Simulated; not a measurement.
CuO:

```xyz
4
Lattice="0.1896 -2.1723 -2.0431 -2.0197 0.1063 -1.9598 2.3832 2.2858 -4.3894" Properties=species:S:1:pos:R:3 pbc="T T T"
Cu    0.1715    0.1749   -4.1029
Cu   -1.7484   -1.9559   -4.0297
O     0.4097    0.0276   -6.3425
O     0.1667    0.0172   -2.1166
```

The cell comes from a database or a generator and needn't be the stable form of this composition.

Base run:

| Property | Result |
| --- | --- |
| Program | unnamed code |
| Functional | LDA |
| Potentials or basis | built-in PAW |
| Cutoff | 420 eV |
| Density cutoff | 1680 eV |
| k mesh | 10 × 10 × 5 |
| Occupations | fermi-dirac, width 0.05 eV |
| Spin | no spin polarisation |
| Hubbard terms | Cu d U = 4.5 eV |

Its results: band gap on the k mesh none (metal or under the smearing width); pressure -16.1 GPa; largest force 1.427 eV/Å.

Task: After a change of settings the same cell gave: band gap on the k mesh none (metal or under the smearing width); pressure -15.5 GPa; largest force 1.426 eV/Å. Which change was it?
A. functional from LDA to PBEsol
B. hubbard terms from Cu d U = 4.5 eV to Cu d U = 5.3 eV
C. functional from LDA to r2SCAN; cutoff from 420 eV to 500 eV; density cutoff from 1680 eV to 2000 eV; hubbard terms from Cu d U = 4.5 eV to none; hubbard projectors from ortho-atomic (the default) to none
D. functional from LDA to r2SCAN; cutoff from 420 eV to 500 eV; density cutoff from 1680 eV to 2000 eV; hubbard terms from Cu d U = 4.5 eV to Cu d U = 3 eV

Result: B.

Caveats: the run has no spin polarisation; U without spin polarisation on a metal has little footing; the PAW data sets come from PBE, with cores solved anew for the run's functional, which leaves a small shift of forces and pressure; forces of over 1 eV/Å show positions far from the minimum, so gaps and moduli don't describe the material at rest.

Not every run made on this cell is shown here.

Run times: 11 timed runs behind this (inputs of 4 atoms) took 33 to 95 s of wall time each (median 64 s), on 2 threads of Arm Neoverse V1 or Arm Neoverse V2. Of these: PBEsol+U band structure, 35 s; LDA+U band structure (2 runs), 33 to 41 s each; r2SCAN+U band structure (7 runs), 63 to 80 s each. Launch command: `dft run input.yaml --threads 2 --pin off --max-ram 5632MiB --backend cpu --events-out ev --progress --plain --runs-dir out`. This isn't a like-for-like benchmark. The hosts were shared, so the times are rough. The program was a development build.
